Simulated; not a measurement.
Start of a relaxation, CH put at a hollow Ta-N site (TaN, P6/mmm (No. 191), (1 0 0) face):

```yaml
crystal:
  lattice:
    - [2.90359, 0.00000, 0.00000]
    - [0.00000, 5.20509, 0.00000]
    - [0.00000, 0.00000, 24.60774]
  atoms:
    - { symbol: Ta, position: [0.00000, 0.50000, 0.34542] }
    - { symbol: N, position: [0.00000, 0.00000, 0.34542] }
    - { symbol: Ta, position: [0.50000, 0.00000, 0.40648] }
    - { symbol: N, position: [0.00000, 0.25214, 0.44033] }
    - { symbol: N, position: [0.00000, 0.74786, 0.44033] }
    - { symbol: Ta, position: [0.50000, 0.50000, 0.48496] }
    - { symbol: Ta, position: [0.00000, 0.00000, 0.50950] }
    - { symbol: N, position: [0.00000, 0.50000, 0.53760] }
    - { symbol: C, position: [0.50000, 0.75000, 0.57093] }
    - { symbol: H, position: [0.50000, 0.75000, 0.61563] }
```

Computed with an electronic-structure code, DFT PBEsol, scalar-relativistic, plane waves, PAW. Plane waves to 420 eV, a k mesh through Γ of 10×6×1 on the computed 10-atom cell and Gaussian smearing (0.10 eV); no spin polarisation. The cell repeats along c with a dipole correction in the vacuum.

Atoms 1, 2, 3 (counted from 1) are held. The cell is fixed. Force threshold 0.03 eV/Å.

(1) Where does it end?

The end is the local minimum or symmetric point that this start leads to. The slab is only 4.5 Å thick, so the energy isn't converged with thickness.

Spin–orbit coupling is left out, which can shift energies with elements as heavy as these. Spin polarisation was left out, and a magnetic state may lie lower.

Results:

(1) The energy falls by 4.820 eV in 15 steps, to:

```
CELL_PARAMETERS angstrom
2.90359 0.00000 0.00000
0.00000 5.20509 0.00000
0.00000 0.00000 24.60774
ATOMIC_POSITIONS crystal
Ta 0.00000 0.50000 0.34542
N 0.00000 0.00000 0.34542
Ta 0.50000 0.00000 0.40648
N 0.00000 0.32550 0.41755
N 0.00000 0.81255 0.45936
Ta 0.50000 0.50877 0.47141
Ta 0.00000 0.00993 0.53315
N 0.00000 0.38123 0.52398
C 0.50000 0.87789 0.57929
H 0.50000 0.70455 0.60470
```

The reference crystal is a form of TaN, which isn't its usual structure.

Cost: 1 run of about 14 core-minutes, on Arm Neoverse V1 (shared hosts).